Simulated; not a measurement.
## Which start gave this state of FeSe?

The cell (4 atoms) is FeSe in the coordinates of a database entry, unrelaxed (space group P4/nmm). Forces or pressure are large there, so the entry is far from the computed equilibrium and may be faulty or of a sample under other conditions, or the chosen U doesn't suit it. Source: COD entry 1010298, which need not be the ambient phase.

```yaml
crystal:
  lattice:
    - [3.76500, 0.00000, 0.00000]
    - [0.00000, 3.76500, 0.00000]
    - [0.00000, 0.00000, 5.51800]
  atoms:
    - { symbol: Fe, position: [0.00000, 0.00000, 0.00000] }
    - { symbol: Fe, position: [0.50000, 0.50000, 0.00000] }
    - { symbol: Se, position: [0.00000, 0.50000, 0.26000] }
    - { symbol: Se, position: [0.50000, 0.00000, 0.74000] }
```

Site labels below count the atoms in this order, from 1.

Method: DFT, PBE+U, PAW, plane waves, scalar-relativistic.

```json
{
  "Hubbard term (Dudarev form)": "U − J = 5.3 eV on Fe d, on Löwdin-orthonormalised all-electron atomic orbitals",
  "Plane-wave cutoff": "420 eV",
  "k-point mesh": "5×5×4 (Γ-centred)",
  "Occupations": "Fermi–Dirac smearing, 0.03 eV",
  "Valence electrons": "64"
}
```

The total moment includes the space between the atomic spheres.

A static U favours moments and orbital order; the result depends on U and need not be the measured state.

A plain SCF has the search for lower states switched off and ends at the first converged state. Ends within 0.2 meV/atom and 0.1 μB count as one state.

One run gave this history:

```
iteration  Harris–Foulkes energy + 19894 (eV)  largest residual (eV)  M (μB)  absolute moment (μB)
        1                              0.4102               4.04e+01    3.43                  4.77
        2                              0.8275               5.67e+01    1.46                  2.59
        3                              2.6930               3.97e+00    2.90                  4.53
        4                              2.6750               1.94e+00    2.52                  4.75
        5                              2.3167               7.79e+00    1.98                  4.25
        6                              2.1940               9.11e-01    2.00                  5.00
        8                              1.3850               1.08e+00    2.01                  5.98
       12                              0.3350               1.90e-01    1.92                  6.56
       16                              0.0961               2.47e-03    1.68                  6.70
       19                              0.0768               1.51e-03    1.68                  6.67
       23                              0.0677               5.17e-03    1.49                  6.61
       27                              0.0674               1.39e-02    1.27                  6.61
       31                              0.0693               9.33e-04    1.63                  6.64
       34                              0.0688               1.44e-03    1.60                  6.63
       38                              0.0619               3.60e-03    1.36                  6.62
       42                             -0.5675               3.52e-01    0.00                  6.95
       45                             -0.5054               3.76e-05    0.00                  7.01
       49                             -0.5054               3.79e-09    0.00                  7.01
```

It ended antiferromagnetic, site moments Fe1 3.20, Fe2 -3.20 μB, total 0.00 μB per cell, a gap of 0.55 eV on the k-mesh.

Q: These set-ups ended in different states. Which one gave the run above?
A. parallel moments, plain SCF [Fe1 4.00, Fe2 4.00 μB]
B. opposed moments +-, plain SCF [Fe1 4.00, Fe2 -4.00 μB]
C. parallel moments scaled by 0.2, plain SCF [Fe1 0.80, Fe2 0.80 μB]
D. a moment on one site alone, plain SCF [Fe1 4.00 μB]

A: D. The others ended as follows, with energies against this run: “opposed moments +-, plain SCF” antiferromagnetic, -44.3 meV/atom; “parallel moments scaled by 0.2, plain SCF” ferromagnetic, +87.3 meV/atom; “parallel moments, plain SCF” ferromagnetic, +90.9 meV/atom.

Run times: 4 timed runs behind this (inputs of 4 atoms) took 5.9 to 50 s of wall time each, on 2 threads (processor not recorded). The program was a development build.
